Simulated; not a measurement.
BW2:

```
W B
1.0
    -2.78400    2.78400    2.37200
     2.78400   -2.78400    2.37200
     2.78400    2.78400   -2.37200
W B
4 2
Cartesian
  0.9421 1.8419 2.3720
  1.8419 -0.9421 2.3720
  1.8419 0.9421 0.0000
  0.9421 3.7261 0.0000
  0.0000 0.0000 3.5580
  0.0000 0.0000 1.1860
```

Base run:

| Property | Result |
| --- | --- |
| Program | unnamed code |
| Functional | LDA |
| Potentials or basis | built-in PAW |
| Cutoff | 420 eV (not typed: the program's choice for these potentials) |
| k mesh | 5 × 5 × 5 |
| Occupations | fermi-dirac, width 0.05 eV |
| Spin | no spin polarisation |

Its results: band gap on the k mesh none (metal or under the smearing width); pressure -9.2 GPa; largest force 0.118 eV/Å.

Problem. The run is repeated on the same cell with these changes: functional from LDA to revPBE. What comes out?

Solution. Band gap on the k mesh none (metal or under the smearing width); pressure 7.7 GPa; largest force 0.161 eV/Å.

revPBE binds less tightly than LDA, so the same cell stands under more pressure.

Caveats: spin-orbit coupling is left out, which moves the levels of the heavy elements; the PAW data sets come from PBE, with cores solved anew for the run's functional, which leaves a small shift of forces and pressure.

Wall times with 6 atoms in the input: LDA band structure, 19 s; revPBE band structure, 19 s. They ran on 2 threads of Arm Neoverse N1. Launch command: `dft run input.yaml --threads 2 --pin off --max-ram 5632MiB --backend cpu --events-out ev --progress --plain --runs-dir out`. Each time covers all that its run computed. The hosts were shared with other jobs. The program was a development build.
